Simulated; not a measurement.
## K3SiF7 — 39K NMR of the central transition

Cell: a Materials Project structure (computed, not necessarily an observed phase), atoms as given.

```cif
data_K3SiF7
_symmetry_space_group_name_H-M 'P4/mbm'
_symmetry_Int_Tables_number 127
_cell_length_a 7.6098
_cell_length_b 7.6098
_cell_length_c 5.5061
_cell_angle_alpha 90.000
_cell_angle_beta 90.000
_cell_angle_gamma 90.000
loop_
_atom_site_label
_atom_site_type_symbol
_atom_site_symmetry_multiplicity
_atom_site_Wyckoff_symbol
_atom_site_fract_x
_atom_site_fract_y
_atom_site_fract_z
K1 K 4 h 0.3076 0.8076 0.5000
K5 K 2 a 0.5000 0.5000 0.0000
Si Si 2 d 0.0000 0.5000 0.0000
F9 F 8 k 0.1104 0.6104 0.7800
F17 F 2 b 0.0000 0.0000 0.5000
F19 F 4 g 0.6573 0.1573 0.0000
```

One atom of each set is listed.

Level of theory: DFT, PBE, plane waves and PAW, scalar-relativistic, 420 eV cutoff, Γ-centred 3×3×4 k-points, Fermi–Dirac smearing 0.02 eV.

39K has I = 3/2 and Q = 60.30 mb (Pyykkö 2018); at 7.05 T its Larmor frequency is ν₀ = 14.0 MHz. Only the quadrupole interaction is simulated: positions count from each site's isotropic chemical shift, and J coupling is left out, as are shift anisotropy and dipolar coupling, which fast spinning averages.

The K sites: K1 (4 atoms; 10 F at 2.62–2.84 Å); K5 (2 atoms; 14 F at 2.75–3.31 Å).

Fitted components of the simulated spectrum:

```csv
component,|C_Q| (MHz),η
A,0.304,0.75
B,2.34,0.00
```

Problem. Which site most likely gives which component?

Solution. By the calculation, A is K1, B is K5. An axis of threefold or higher order runs through K5, so V_zz lies along it and η is zero.

The largest force is 0.3 eV/Å, so the atoms aren't at the calculated equilibrium and relaxing them would move these values.

Timing: the run behind this (22 atoms in its input) took 53 s of wall time on one thread of Arm Neoverse N1. Launch command: `dft run input.yaml --threads 1 --pin off --max-ram 2560MiB --backend cpu --events-out ev --progress --plain --runs-dir out`. The host was shared with other jobs. The program was a development build.
